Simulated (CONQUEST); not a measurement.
**PbSe (Clausthalite) under changes of volume**

One of the cells (28.671 Å³/atom); the others are scaled copies at fixed shape and fractional positions:

```
Pb Se
1.0
     4.32841    0.00000    0.00000
     0.00000    4.32841    0.00000
     0.00000    0.00000    6.12130
Pb Se
2 2
Direct
  0.00000 0.00000 0.00000
  0.50000 0.50000 0.50000
  0.00000 0.00000 0.50000
  0.50000 0.50000 0.00000
```

* Program: CONQUEST 1.3
* Functional: PBE
* Potentials or basis: PseudoDojo NC PBE, SZP, grid of 48 × 48 × 60 points
* k mesh: 6 × 6 × 5
* Occupations: fermi-dirac, width 0.05 eV
* Spin: no spin polarisation

```csv
volume (Å³/atom),energy over the lowest point (meV/atom),pressure (GPa)
26.951,80.07,8.0
27.524,54.22,6.5
28.097,33.80,4.9
28.671,18.80,3.5
29.244,?,?
29.818,2.61,1.2
30.391,0.00,0.2
```

Question: What does the run at 29.244 Å³/atom give?

Answer: Energy over the lowest point 8.65 meV/atom; pressure 2.2 GPa.

Worked out: A Birch-Murnaghan fit of order 3 (a polynomial in V^(-2/3)) to the other rows has its minimum at 30.51 Å³/atom, just outside them, with B0 = V·E''(V) = 48 GPa and B' = 5.1. It gives 8.62 meV/atom at 29.244 Å³/atom, against the run's 8.65, and -dE/dV = 2.3 GPa, against 2.2.

Energies are extrapolated to zero smearing.

Caveats: the atomic basis is small; the basis of atomic orbitals isn't converged, which shifts pressures, moduli and gaps; the run breaks the cell's symmetry a little (some runs).

Time and hardware: 7 timed runs behind this (PBE equation of state) took 38 to 50 s of wall time each (median 43 s), on one thread of Intel Xeon Platinum 8375C (Ice Lake). Launch command: `Conquest`. The hosts were shared, so the times are rough.
